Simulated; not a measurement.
Space group Pm-3m (No. 221). a = 3.997 Å, b = 3.997 Å, c = 3.997 Å, α = 90.00°, β = 90.00°, γ = 90.00°
```json
{"atom": "Zr", "site": "1a", "symmetry": "m-3m", "x": "0.0000", "y": "0.0000", "z": "0.0000"}
{"atom": "Pt", "site": "3c", "symmetry": "4/mm.m", "x": "0.0000", "y": "0.5000", "z": "0.5000"}
```

Equation of state of this ZrPt₃ structure (not necessarily the ground state), with shape and atoms relaxed at each volume where symmetry leaves them free. It has no gap at any of these volumes. All numbers below come from DFT PBEsol, scalar-relativistic, plane waves, PAW.

Settings: cutoff 420 eV, Γ-centred mesh 10×10×10 on the computed 4-atom cell, Gaussian smearing of 0.10 eV; no spin polarisation.

```tsv
V (Å³/atom)	E − E(largest V) (meV/atom)	P (GPa)
15.006	10.30	17.94
15.485	-28.28	8.16
15.964	-40.08	-0.03
16.443	-29.43	-6.89
16.922	0.00	-12.63
```

Q: Fit a third-order Birch–Murnaghan equation to E(V).

A: V0 = 15.96 Å³/atom, B0 = 250 GPa, B0' = 4.9.

Spin-orbit coupling is left out, which matters for the bands of heavy elements.

Wall-clock times with 4 atoms in the input, where recorded: PBEsol single point (7 runs), 6.1 to 9.6 s each; PBEsol cell relaxation, 35 s. They ran on one thread of Arm Neoverse V1. Each time covers all that its run computed. The hosts were shared, and the program was a development build.
